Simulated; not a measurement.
The system is NiI2.

```
CELL_PARAMETERS angstrom
1.94600 1.12352 6.54467
-1.94600 1.12352 6.54467
0.00000 -2.24705 6.54467
ATOMIC_POSITIONS crystal
I 0.75000 0.75000 0.75000
I 0.25000 0.25000 0.25000
Ni 0.00000 0.00000 0.00000
```

Alike in all runs: program unnamed; functional PBE; potentials or basis built-in PAW; cutoff 420 eV (not typed: the program's choice for these potentials); k mesh 8 × 8 × 8; occupations fermi-dirac, width 0.05 eV.

The same cell was started in several ways:

```csv
start,free energy over the lowest (meV/atom),net moment (μB),site or absolute moments (μB),gap
"collinear spin, random start of up to 1.18 μB",0.0,1.96,I +0.22; Ni +1.28,none (metal or under the smearing width)
"collinear spin, ferromagnetic start of up to 1 μB",0.0,1.96,I +0.22; Ni +1.28,none (metal or under the smearing width)
no spin polarisation,94.2,-,-,none (metal or under the smearing width)
```

Allowing spin polarisation gains 94 meV/atom. A still lower state may exist.

Caveats: semilocal functionals often make such compounds metallic where correlation or magnetic order opens a gap, which also shifts bond lengths.

Cost: 3 timed runs behind this (PBE single point; inputs of 3 atoms) needed 5.6 to 22 s of wall time each, on 2 threads of Arm Neoverse V1. Launch command: `dft run input.yaml --threads 2 --pin off --max-ram 5632MiB --backend cpu --events-out ev --progress --plain --runs-dir out`. The hosts were shared, and the program was a development build.
